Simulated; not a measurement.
Something may be wrong with this calculation of Al3Cu2.

input.yaml

```yaml
crystal:
  lattice:
    - [3.9282735713, 0.0, 0.0]
    - [-1.9641367857, 3.4019847058, 0.0]
    - [0.0, 0.0, 4.9927787]
  atoms:
    - { symbol: Cu, position: [0.6666666667, 0.3333333333, 0.16048787] }
    - { symbol: Cu, position: [0.3333333333, 0.6666666667, 0.83951213] }
    - { symbol: Al, position: [0.6666666667, 0.3333333333, 0.65007465] }
    - { symbol: Al, position: [0.3333333333, 0.6666666667, 0.34992535] }
    - { symbol: Al, position: [0.0, 0.0, 0.0] }
hamiltonian:
  xc: pbe
  pseudopotentials: { kind: paw }
kpoints:
  mp_grid: { grid: [7, 7, 5] }
scf:
  occupations: { method: fermi_dirac, width: 0.05 }
  max_iter: 5
output:
  forces: true
  stress: true
  eigenvalues: true
relax:
  f_tol: 0.01
  max_steps: 40
```

Potentials or basis: built-in PAW.

Command:

```bash
$ dft run input.yaml --threads 2 --pin off --max-ram 5632MiB --backend cpu --events-out ev --progress --plain --runs-dir out
```

Output:

```text
[... 33 lines left out ...]
```

**Question.** Diagnose the run.

**Answer.** The run did not converge. The input holds a flaw that was put in on purpose: too few SCF iterations.

The PBE relaxation behind this (5 atoms in its input) lasted 1.9 s of wall time on 2 threads of Arm Neoverse V2, with a peak memory of 0.33 GiB. The host was shared, so the time is rough. The program was a development build.
